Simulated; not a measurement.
Ge2Mo:

```
CELL_PARAMETERS angstrom
-1.66010 1.66010 4.09319
1.66010 -1.66010 4.09319
1.66010 1.66010 -4.09319
ATOMIC_POSITIONS crystal
Mo 0.00000 0.00000 0.00000
Ge 0.33833 0.33833 0.00000
Ge 0.66167 0.66167 0.00000
```

The cell comes from a database or a generator and needn't be the stable form of this composition.

- Program: an electronic-structure code
- Task: single point
- Functional: PBEsol
- Potentials or basis: all-electron LAPW, scalar-relativistic
- Cutoff: 260 eV (chosen from the basis error)
- Basis error allowed: 0.001 eV/atom
- k mesh: 11 × 11 × 11
- Occupations: fermi-dirac, width 0.05 eV
- Spin: no spin polarisation

On this cell: pressure -2.3 GPa; largest force 0.062 eV/Å; band gap on the k mesh none (metal or under the smearing width).

The same run follows on a disturbed copy (atoms moved at random, drawn with an rms of 0.05 Å):

```
CELL_PARAMETERS angstrom
-1.66010 1.66010 4.09319
1.66010 -1.66010 4.09319
1.66010 1.66010 -4.09319
ATOMIC_POSITIONS crystal
Mo 0.01634 0.99462 0.00767
Ge 0.33169 0.32600 0.98236
Ge 0.66364 0.66549 0.00999
```

What does the disturbed cell give?

The energy (extrapolated to zero smearing) moves by +8.2 meV/atom; pressure -1.8 GPa; largest force 0.438 eV/Å; band gap on the k mesh none (metal or under the smearing width).

Forces in eV/Å, atoms in the order of the input:
```
Mo   0.123 -0.370 -0.198
Ge   0.214  0.320 -0.074
Ge  -0.337  0.050  0.272
```

Stress tensor (GPa, compression positive):
```
-2.50  0.01 -0.16
 0.01 -2.54  0.09
-0.16  0.09 -0.37
```

Of two timed runs behind this (PBEsol single point; inputs of 3 atoms), the shorter needed 41 s of wall time and the longer 5.3 min, on 2 threads of Intel Xeon Platinum 8375C (Ice Lake). Launch command: `dft run input.yaml --threads 2 --pin off --max-ram 8192MiB --backend cpu --events-out ev --progress --plain --runs-dir out`. The hosts were shared with other jobs. The program was a development build.
